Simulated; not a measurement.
Runs of the program on Zr. Symmetry: P6_3/mmc, No. 194, hexagonal system. The conventional cell has a = 3.232 Å, b = 3.232 Å, c = 5.147 Å, α = 90.00°, β = 90.00°, γ = 120.00°. Zr (site symmetry -6m2) has 12 Zr at 3.18 to 3.23 Å as nearest neighbours.

```tsv
level	pressure (GPa)
PBEsol	-3.3
r2SCAN	0.9
PBE	(a)
LDA	-6.1
```

Alike in all rows: task band structure; potentials or basis all-electron LAPW, scalar-relativistic; no spin polarisation; cell as given; k mesh 9 × 9 × 5; cutoff (eV) 174; smearing fermi-dirac 0.05 eV; basis error allowed 0.001 eV/atom.

Q: Estimate the missing entries.

A: (a) 0.5.

Cost: 4 timed runs behind this (inputs of 2 atoms) took 12 to 13 s of wall time each, on one thread of Arm Neoverse V1 or Arm Neoverse V2. The hosts were shared, and the program was a development build.
